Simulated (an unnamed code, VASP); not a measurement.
## Two plane-wave programs on CaF2 (Fluorite)

```
Ca F
1.0
     0.00000    2.73100    2.73100
     2.73100    0.00000    2.73100
     2.73100    2.73100    0.00000
Ca F
1 2
Direct
  0.00000 0.00000 0.00000
  0.25000 0.25000 0.25000
  0.75000 0.75000 0.75000
```

Alike in both runs: functional PBE; k mesh 6 × 6 × 6; occupations fermi-dirac, width 0.02 eV; no spin polarisation.

The unnamed code relaxed the structure, and its values are those at the end. VASP's run is a single point on that final structure, the one shown.

```csv
,VASP,unnamed code
version,VASP 6.6.1,unnamed code
potentials or method,"VASP PAW PBE potentials, release 64 (Ca_sv, F)","plane-wave PAW, scalar-relativistic"
plane-wave cutoff (eV),520,420
valence electrons in the cell,24,24
```

The unnamed code gave:

* gap on the k mesh at the Fermi level (eV): 7.30
* pressure (GPa): 2.2

Task: What did VASP give for the same quantities?

Result: gap on the k mesh at the Fermi level (eV): 7.28; pressure (GPa): 2.5.

The functional is the same, so the differences come from potentials, cutoffs and numerics. The unnamed code warned: «stress_scf_threshold_loose».

A k mesh can miss the band edges. PBE gaps usually lie below the measured ones, often by a third to a half.

How long it took:

- unnamed code: 1.4 s of wall time on 1 thread of an Intel Xeon 6975P-C (Granite Rapids), started by `dft run input.yaml --threads 1 --pin off --max-ram 2560MiB --backend cpu --events-out ev --progress --plain --runs-dir out`.

Each run was timed once on a shared host, so it is rough. The unnamed code's time covers its whole relaxation. The unnamed code was a development build.
